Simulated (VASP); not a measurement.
# HgSe (F-43m) in VASP: settings compared

Aim: see how the results for HgSe move with the level of theory and the settings. Levels: PBE, PBEsol. Tasks: single point, relaxation of cell and atoms.

All numbers are computed with VASP 6.6.1; they aren't measurements. Logs are shortened: lines on timing, memory, paths and dates and some standing lists are left out, and cuts for length are marked.

## Step 1: The cell of the first run

Symmetry: F-43m, No. 216, cubic system. The conventional cell has a = 6.260 Å, b = 6.260 Å, c = 6.260 Å, α = 90.00°, β = 90.00°, γ = 90.00°. Hg (site symmetry -43m) has 4 Se at 2.71 Å within 3.6 Å. Se (site symmetry -43m) has 4 Hg at 2.71 Å within 3.6 Å.

## Step 2: Single point, PBE

INCAR reads:

```
PREC     = Accurate       # precision mode
ENCUT    = 500            # plane-wave cutoff, eV
EDIFF    = 1E-6           # SCF threshold, eV
ISMEAR   = -1             # smearing method
SIGMA    = 0.05           # smearing width, eV
LREAL    = F              # projectors in reciprocal space
LASPH    = T              # aspherical terms in the spheres
NELM     = 120            # most SCF steps
ALGO     = Normal         # electronic algorithm
ISIF     = 2              # what is computed and relaxed
LWAVE    = F              # write WAVECAR
LCHARG   = F              # write CHGCAR
GGA      = PE             # functional
NBANDS   = 16             # bands
GGA_COMPAT= F
```

KPOINTS reads:

```
Automatic mesh
0
Gamma
  12 12 12
```

POSCAR reads:

```
HgSe
1.0
    0.0000000000      3.1301387607      3.1301387607
    3.1301387607      0.0000000000      3.1301387607
    3.1301387607      3.1301387607      0.0000000000
Hg Se
1 1
Direct
    0.0000000000      0.0000000000      0.0000000000
    0.7500000000      0.7500000000      0.7500000000
```

Potentials or basis: VASP PAW PBE potentials, release 64 (Hg, Se).

Run with:

```sh
$ cat potpaw_PBE.64/Hg/POTCAR potpaw_PBE.64/Se/POTCAR > POTCAR
$ mpirun -np 1 vasp_std > vasp.out
```

OUTCAR:

```text
PREC = Accurate
   ENCUT = 500
   EDIFF = 1E-6
   ISMEAR = -1
   LREAL = F
   LASPH = T
   NELM = 120
   ISIF = 2
   GGA = PE

 ion  position               nearest neighbor table
   1  0.000  0.000  0.000-   2 2.71   2 2.71   2 2.71   2 2.71
   2  0.750  0.750  0.750-   1 2.71   1 2.71   1 2.71   1 2.71

  LATTYP: Found a face centered cubic cell.
 ALAT       =     6.2602775214

  Lattice vectors:

 A1 = (   0.0000000000,   3.1301387607,   3.1301387607)
 A2 = (   3.1301387607,   0.0000000000,   3.1301387607)
 A3 = (   3.1301387607,   3.1301387607,   0.0000000000)

Analysis of symmetry for initial positions (statically):
=====================================================================
 Subroutine PRICEL returns:
 Original cell was already a primitive cell.

 Routine SETGRP: Setting up the symmetry group for a
 face centered cubic supercell.

 Subroutine GETGRP returns: Found 24 space group operations
 (whereof 24 operations were pure point group operations)
 out of a pool of 48 trial point group operations.

The static configuration has the point symmetry T_d .

Analysis of symmetry for dynamics (positions and initial velocities):
=====================================================================
 Subroutine PRICEL returns:
 Original cell was already a primitive cell.

 Routine SETGRP: Setting up the symmetry group for a
 face centered cubic supercell.

 Subroutine GETGRP returns: Found 24 space group operations
 (whereof 24 operations were pure point group operations)
 out of a pool of 48 trial point group operations.

The dynamic configuration has the point symmetry T_d .

 Subroutine INISYM returns: Found 24 space group operations
 (whereof 24 operations are pure point group operations),
 and found     1 'primitive' translations

----------------------------------------------------------------------------------------

                                     Primitive cell

  volume of cell :      61.3368

  direct lattice vectors                    reciprocal lattice vectors
     0.000000000  3.130138761  3.130138761    -0.159737327  0.159737327  0.159737327
     3.130138761  0.000000000  3.130138761     0.159737327 -0.159737327  0.159737327
     3.130138761  3.130138761  0.000000000     0.159737327  0.159737327 -0.159737327

  length of vectors
[... 79 lines left out ...]
   LASPH  =      T    aspherical Exc in radial PAW
   ENCUT  =  500.0 eV  36.75 Ry    6.06 a.u.   8.07  8.07  8.07*2*pi/ulx,y,z
   NELM   =    120;   NELMIN=  2; NELMDL= -5     # of ELM steps
   EDIFF  = 0.1E-05   stopping-criterion for ELM
   LREAL  =      F    real-space projection
   EDIFFG = 0.1E-04   stopping-criterion for IOM
   NSW    =      0    number of steps for IOM
   IBRION =     -1    ionic relax: 0-MD 1-quasi-New 2-CG
   NFREE  =      0    steps in history (QN), initial steepest desc. (CG)
   ISIF   =      2    stress and relaxation
   ISYM   =      2    0-nonsym 1-usesym 2-fastsym
   POTIM  = 0.5000    time-step for ionic-motion
   TEBEG  =    0.0;   TEEND  =   0.0 temperature during run
   PSTRESS=    0.0 pullay stress
   NELECT =      18.0000    total number of electrons
   NUPDOWN=      -1.0000    fix difference up-down
   EMIN   =  10.00;   EMAX   =-10.00  energy-range for DOS
   EFERMI =   0.00;   METHOD = LEGACY
   ISMEAR =    -1;   SIGMA  =   0.05  broadening in eV -4-tet -1-fermi 0-gaus
   EFERMI_NEDOS =   21; number of points for ismear=-14 and -15
   IALGO  =     38    algorithm
   IMIX   =      4    mixing-type and parameters
     AMIX     =   0.40;   BMIX     =  1.00
     AMIX_MAG =   1.60;   BMIX_MAG =  1.00
  volume/ion in A,a.u.               =      30.67       206.96
  Fermi-wavevector in a.u.,A,eV,Ry     =   1.087908  2.055848 16.103084  1.183543
  Thomas-Fermi vector in A             =   2.224078
   LORBIT       =      0    0 simple, 1 ext, 2 COOP (PROOUT), +10 PAW based schemes
   GGA     = PE    functional components
   LHFCALC =     F    Hartree Fock is set to
   AEXX    =    0.0000 exact exchange contribution
   IVDW    =     0    specifies the selected vdW correction
   LEPSILON=     F    determine dielectric tensor
   LRPA    =     F    only Hartree local field effects (RPA)
 non-spin polarized calculation
  energy-cutoff  :      500.00
  volume of cell :       61.34
 maximum number of plane-waves:      1588
   NGX = 17   NGY = 17   NGZ = 17

 number of electron      17.9999997 magnetization

 Free energy of the ion-electron system (eV)
  ---------------------------------------------------
  ext. energy  EPLUGINS =         0.00000000
  ---------------------------------------------------
  free energy    TOTEN  =        -4.08925120 eV

  energy without entropy =       -4.08892135  energy(sigma->0) =       -4.08908628

 E-fermi :   1.0630     XC(G=0):  -8.6467

 val. band max:        0.9518763866   @ k =   0.0000   0.0000   0.0000
 cond. band min:       1.2738869609   @ k =   0.0833   0.0000   0.0000
 fundamental gap:      0.3220105743
 Fermi energy:         1.0630486320

 k-point     1 :       0.0000    0.0000    0.0000
  band No.  band energies     occupation
      1     -11.9363      2.00000
      2      -5.7338      2.00000
      3      -5.7338      2.00000
      4      -5.7338      2.00000
      5      -5.1299      2.00000
      6      -5.1299      2.00000
[... 433 lines left out ...]
      3      -5.5341      2.00000
      4      -5.1417      2.00000
      5      -5.1053      2.00000
      6      -4.8542      2.00000
[... 8 lines left out ...]
     15      11.8920      0.00000
     16      12.1335      0.00000

 [... further k-points ...]

------------------------ aborting loop because EDIFF is reached ----------------------------------------

  FORCE on cell =-STRESS in cart. coord.  units (eV):
  Direction    XX          YY          ZZ          XY          YZ          ZX
  --------------------------------------------------------------------------------------
  -------------------------------------------------------------------------------------
  Total        0.0692617      0.0692617      0.0692617      0.0000000     -0.0000000     -0.0000000
  in kB        1.8091843      1.8091843      1.8091843      0.0000000     -0.0000000     -0.0000000
  external PRESSURE =       1.8091843 kB  Pullay stress =       0.0000000 kB

 VOLUME and BASIS-vectors are now :
 -----------------------------------------------------------------------------
  energy-cutoff  :      500.00
  volume of cell :       61.34
      direct lattice vectors                 reciprocal lattice vectors
     0.000000000  3.130138761  3.130138761    -0.159737327  0.159737327  0.159737327
     3.130138761  0.000000000  3.130138761     0.159737327 -0.159737327  0.159737327
     3.130138761  3.130138761  0.000000000     0.159737327  0.159737327 -0.159737327

 POSITION                                       TOTAL-FORCE (eV/Angst)
 -----------------------------------------------------------------------------------
      0.00000      0.00000      0.00000        -0.000000     -0.000000      0.000000
      4.69521      4.69521      4.69521         0.000000      0.000000     -0.000000
 -----------------------------------------------------------------------------------
    total drift:                                0.000000      0.000000      0.000000

  FREE ENERGIE OF THE ION-ELECTRON SYSTEM (eV)
  ---------------------------------------------------
  free  energy   TOTEN  =        -4.0892511991 eV

  energy  without entropy=       -4.0889213512  energy(sigma->0) =       -4.08908628
```

Wall time 20 s (1 thread of Intel Xeon 6975P-C (Granite Rapids), shared host); peak memory 0.22 GiB.

Results:

| Item | Value |
| --- | --- |
| Free energy | -4.0893 eV |
| Pressure | 0.2 GPa |
| Band gap on the k mesh | zero (filled and empty bands touch) |

Levels at points of the mesh, in eV from the Fermi level:
```
           k point  band 6  band 7  band 8  band 9  band 10  band 11  band 12  band 13
(0.00, 0.00, 0.00)   -6.19   -1.15   -0.11   -0.11    -0.11     5.48     5.48     5.48
(0.50, 0.00, 0.00)   -5.93   -5.05   -0.93   -0.93     0.99     6.17     6.17     6.69
(0.50, 0.50, 0.00)   -5.90   -4.79   -2.06   -2.06     2.57     3.08     8.17     9.32
```

Caveat: spin-orbit coupling is left out, which moves the levels of the heavy elements.

## Step 3: Relaxation of cell and atoms, PBE

This run uses another cell than the first one, of 28.07 Å³/atom, 0.915 times its volume.

INCAR reads:

```
SYSTEM = HgSe
PREC = Accurate
ENCUT = 500
EDIFF = 1E-7
ISMEAR = -1
SIGMA = 0.05
LREAL = .False.
LASPH = .True.
NELM = 120
ALGO = Normal
ISIF = 3
LWAVE = .False.
LCHARG = .False.
GGA = PE
IBRION = 2
NSW = 70
EDIFFG = -0.01
GGA_COMPAT = .False.
NELMIN = 4
```

KPOINTS reads:

```
Automatic mesh
0
Gamma
  12 12 12
  0 0 0
```

POSCAR reads:

```
HgSe
1.0
    0.0000000000      3.0390000000      3.0390000000
    3.0390000000      0.0000000000      3.0390000000
    3.0390000000      3.0390000000      0.0000000000
Hg Se
1 1
Direct
    0.0000000000      0.0000000000      0.0000000000
    0.7500000000      0.7500000000      0.7500000000
```

Potentials or basis: VASP PAW PBE potentials, release 64 (Hg, Se).

Run with:

```sh
$ cat potpaw_PBE.64/Hg/POTCAR potpaw_PBE.64/Se/POTCAR > POTCAR
$ mpirun -np 1 vasp_std > vasp.out
```

Wall time 38 s (1 thread of Intel Xeon 6975P-C (Granite Rapids), shared host); peak memory 0.22 GiB.

Results (log left out):

* Free energy: -4.0883 eV
* Relaxed volume: 30.80 Å³/atom
* Relaxed cell: a = 4.433 Å, b = 4.433 Å, c = 4.433 Å, α = 60.00°, β = 60.00°, γ = 60.00°
* Space group after relaxing (to 0.05 Å): F-43m (No. 216)
* Energy gained by relaxing: 39.1 meV/atom
* Ionic steps: 3
* Pressure after relaxing: 0.0 GPa
* Band gap on the k mesh: zero (filled and empty bands touch)

The path:
```
step  energy change (eV)  largest force (eV/Å)  pressure (GPa)  volume (Å³)
   1              0.0000                0.0000            5.01        56.13
   2             -0.0705                0.0000           -1.22        63.57
   3             -0.0782                0.0000            0.02        61.60
```

Final structure:
```xyz
2
Lattice="0.0000 3.1346 3.1346 3.1346 0.0000 3.1346 3.1346 3.1346 0.0000" Properties=species:S:1:pos:R:3 pbc="T T T"
Hg    0.0000    0.0000    0.0000
Se    4.7019    4.7019    4.7019
```

Levels at points of the mesh, in eV from the Fermi level:
```csv
k point,band 6,band 7,band 8,band 9,band 10,band 11,band 12,band 13
"(0.00, 0.00, 0.00)",-6.18,-1.16,-0.11,-0.11,-0.11,5.48,5.48,5.48
"(0.50, 0.00, 0.00)",-5.92,-5.02,-0.92,-0.92,0.98,6.17,6.17,6.68
"(0.50, 0.50, 0.00)",-5.88,-4.77,-2.05,-2.05,2.57,3.09,8.16,9.30
```

Caveat: spin-orbit coupling is left out, which moves the levels of the heavy elements. PBE usually gives volumes a little too large and moduli too small.

## Step 4: Single point, PBEsol, non-collinear spin, zero start, spin-orbit coupling

This run uses another cell than the first one, of 28.07 Å³/atom, 0.915 times its volume.

INCAR reads:

```
ALGO = Normal
EDIFF = 1E-6
ENCUT = 500
GGA = PS
GGA_COMPAT = F
ISIF = 2
ISMEAR = -1
LASPH = T
LCHARG = F
LORBIT = 11
LORBMOM = T
LREAL = F
LSORBIT = T
LWAVE = F
MAGMOM = 0 0 0 0 0 0
NBANDS = 30
NELM = 200
PREC = Accurate
SIGMA = 0.05
```

KPOINTS reads:

```
k-points
0
Gamma
  12 12 12
```

POSCAR is that of step 3.

Run with:

```sh
$ cat potpaw_PBE.64/Hg/POTCAR potpaw_PBE.64/Se/POTCAR > POTCAR
$ mpirun -np 1 vasp_ncl > vasp.out
```

It took 2.5 min on 1 thread of Intel Xeon 6975P-C (Granite Rapids), shared host; peak memory 0.48 GiB.

The run converged. Its results:

* Free energy: -5.1105 eV
* Pressure: 1.4 GPa
* Net moment: 0.00 μB per cell
* Valence electrons inside the program's atomic spheres: Hg 10.53; Se 3.79

Moments on the atoms (μB; x, y, z):
```
Hg  0.00 0.00 0.00
Se  0.00 0.00 0.00
```

Caveat: the PAW data sets were made with another functional, which shifts forces and pressure a little.

## Step 5: The runs side by side

```csv
task,level,spin,cell,gap on the mesh (eV),pressure (GPa)
single point,PBE,off,"a = 4.427 Å, angles 60.0°, 2 atoms",none,0.2
relaxation of cell and atoms,PBE,off,"relaxed from a = 4.298 Å, angles 60.0°, 2 atoms",none,0.0
single point,PBEsol,"non-collinear, zero start, SOC","a = 4.298 Å, angles 60.0°, 2 atoms",-,1.4
```

Alike in all rows: potentials or basis VASP PAW PBE potentials, release 64 (Hg, Se); k mesh 12 × 12 × 12; cutoff (eV) 500; smearing fermi-dirac 0.05 eV.

Caveats: spin-orbit coupling is left out, which moves the levels of the heavy elements (some runs); the PAW data sets were made with another functional, which shifts forces and pressure a little (some runs).

Total energies depend on the potentials used, so only differences within one code and one set of settings carry meaning.
